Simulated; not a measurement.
InP: the effect of functional

The system is InP.

```
In P
1.0
     0.00000    2.75025    2.75025
     2.75025    0.00000    2.75025
     2.75025    2.75025    0.00000
In P
1 1
Direct
  0.00000 0.00000 0.00000
  0.50000 0.50000 0.50000
```

Measurements of this composition are mostly on another form, of space group No. 216.

The cell isn't the ideal one: volume scaled by 0.98.

Alike in all runs:

```yaml
Program: an electronic-structure code
Task: single point
Potentials_or_basis: all-electron LAPW, scalar-relativistic
Basis_error_allowed: 0.001 eV/atom
k_mesh: 8 × 8 × 8
Occupations: fermi-dirac, width 0.05 eV
Spin: no spin polarisation
```

```csv
functional,cutoff,pressure (GPa)
LDA,199 eV (chosen from the basis error),-3.7
PBEsol,199 eV (chosen from the basis error),-1.9
r2SCAN,198 eV (chosen from the basis error),?
```

What does the run with functional r2SCAN give?

Pressure -0.4 GPa.

Runs at the PBE level aren't shown here.

Wall time of the runs with 2 atoms in the input: LDA single point, 8.3 s; PBEsol single point, 10 s; r2SCAN single point, 12 s. They ran on one thread of AMD EPYC 7R43 (Zen 3). The times give a sense of scale, and aren't a controlled comparison. The hosts were shared, and the program was a development build.
